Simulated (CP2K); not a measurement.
Set up this calculation in CP2K 2026.2, as the native input.

| Item | Value |
| --- | --- |
| Task | single point |
| Functional | PBE |
| Potentials or basis | POTENTIAL_UZH Se GTH-PBE-q6, Ti GTH-PBE-q12; TZVP-MOLOPT-PBE-GTH basis |
| Density cutoff | 6123 eV |
| k mesh | 9 × 9 × 5 |
| Occupations | fermi-dirac, width 0.05 eV |
| Spin | no spin polarisation |
| SCF solver | diagonalisation with k points |
| Quickstep method | GPW |
| EPS_DEFAULT | 1.0E-10 |
| EPS_SCF | 1.0E-6 |
| MAX_SCF | 100 |
| SCF_GUESS | ATOMIC |
| k points reduced by the point group | yes |
| Mesh centred on Gamma | yes |
| CHOLESKY | OFF |
| EPS_EIGVAL | 1.0E-7 |
| MIXING METHOD | BROYDEN_MIXING |
| MIXING ALPHA | 0.4 |
| NBUFFER | 8 |
| NGRIDS | 4 |
| Basis sets | Se TZVP-MOLOPT-PBE-GTH-q6, Ti TZVP-MOLOPT-PBE-GTH-q12 |
| Potentials | Se GTH-PBE-q6 of POTENTIAL_UZH, Ti GTH-PBE-q12 of POTENTIAL_UZH |
| ADDED_MOS | [15] |
| REL_CUTOFF (Ry) | 60 Ry |
| MIXING BETA (1/bohr) | 1.5 1/bohr |
| CUTOFF of the grids | 450 Ry |

TiSe2:

```
Se Ti
1.0
     3.53600    0.00000    0.00000
    -1.76800    3.06227    0.00000
     0.00000    0.00000    6.00400
Se Ti
2 1
Direct
  0.66667 0.33333 0.74480
  0.33333 0.66667 0.25520
  0.00000 0.00000 0.00000
```

The input as run:

tise2_scf.inp

```
&GLOBAL
  PROJECT tise2_scf
  RUN_TYPE ENERGY_FORCE
  PRINT_LEVEL LOW
&END GLOBAL
&FORCE_EVAL
  METHOD QS
  STRESS_TENSOR ANALYTICAL
  &DFT
    BASIS_SET_FILE_NAME BASIS_MOLOPT_UZH
    POTENTIAL_FILE_NAME POTENTIAL_UZH
    &MGRID
      CUTOFF 450
      REL_CUTOFF 60
      NGRIDS 4
    &END MGRID
    &QS
      METHOD GPW
      EPS_DEFAULT 1.0E-10
    &END QS
    &KPOINTS
      SCHEME MONKHORST-PACK 9 9 5
      GAMMA_CENTERED T
      SYMMETRY T
      SYMMETRY_BACKEND SPGLIB
    &END KPOINTS
    &SCF
      SCF_GUESS ATOMIC
      EPS_SCF 1.0E-6
      MAX_SCF 100
      ADDED_MOS 15
      CHOLESKY OFF
      EPS_EIGVAL 1.0E-7
      &DIAGONALIZATION ON
        ALGORITHM STANDARD
      &END DIAGONALIZATION
      &MIXING ON
        METHOD BROYDEN_MIXING
        ALPHA 0.4
        BETA 1.5
        NBUFFER 8
      &END MIXING
      &SMEAR ON
        METHOD FERMI_DIRAC
        ELECTRONIC_TEMPERATURE 580.23
      &END SMEAR
    &END SCF
    &XC
      &XC_FUNCTIONAL
        &GGA_X_PBE
        &END GGA_X_PBE
        &GGA_C_PBE
        &END GGA_C_PBE
      &END XC_FUNCTIONAL
    &END XC
    &PRINT
      &KPOINTS ON
      &END KPOINTS
      &MULLIKEN ON
      &END MULLIKEN
      &MO ON
        ENERGIES T
        OCCUPATION_NUMBERS T
        &EACH
          QS_SCF 0
        &END EACH
        ADD_LAST NUMERIC
      &END MO
      &LOWDIN ON
      &END LOWDIN
      &HIRSHFELD ON
        SHAPE_FUNCTION DENSITY
      &END HIRSHFELD
      &E_DENSITY_CUBE ON
        STRIDE 1
      &END E_DENSITY_CUBE
      &V_HARTREE_CUBE ON
        STRIDE 1
      &END V_HARTREE_CUBE
      &ELF_CUBE ON
        STRIDE 1
      &END ELF_CUBE
    &END PRINT
  &END DFT
  &SUBSYS
    &CELL
      ABC 3.5360000000 3.5360000000 6.0040000000
      ALPHA_BETA_GAMMA 90.0000000000 90.0000000000 119.9999999999
      PERIODIC XYZ
    &END CELL
    &COORD
      SCALED
      Se  0.6666666667 0.3333333333 0.7448000000
      Se  0.3333333333 0.6666666667 0.2552000000
      Ti  0.0000000000 0.0000000000 0.0000000000
    &END COORD
    &KIND Se
      BASIS_SET TZVP-MOLOPT-PBE-GTH-q6
      POTENTIAL GTH-PBE-q6
    &END KIND
    &KIND Ti
      BASIS_SET TZVP-MOLOPT-PBE-GTH-q12
      POTENTIAL GTH-PBE-q12
    &END KIND
    &PRINT
      &ATOMIC_COORDINATES ON
      &END ATOMIC_COORDINATES
      &CELL ON
      &END CELL
    &END PRINT
  &END SUBSYS
  &PRINT
    &FORCES ON
    &END FORCES
    &STRESS_TENSOR ON
    &END STRESS_TENSOR
  &END PRINT
&END FORCE_EVAL
```

Potentials or basis: POTENTIAL_UZH Se GTH-PBE-q6, Ti GTH-PBE-q12; TZVP-MOLOPT-PBE-GTH basis.

Command:

```bash
$ OMP_NUM_THREADS=1 cp2k.psmp -i tise2_scf.inp -o tise2_scf.out
```

Results of the run:

| Quantity | Value |
| --- | --- |
| Pressure | 2.2 GPa |
| Largest force | 0.138 eV/Å |
| Band gap on the k mesh | none (metal or under the smearing width) |
| Mulliken charges | Se +0.14; Ti -0.27 e |
| Hirshfeld charges | Se -0.07; Ti +0.14 e |

Caveat: Mulliken charges move with the basis; this functional lacks dispersion, which binds the layers, so the pressure and a relaxed spacing across them are unreliable; the basis of atomic orbitals isn't converged, which shifts pressures, moduli and gaps.

Run time: 80 s on 1 thread of Arm Neoverse N1, on a shared host, peak memory 0.32 GiB.
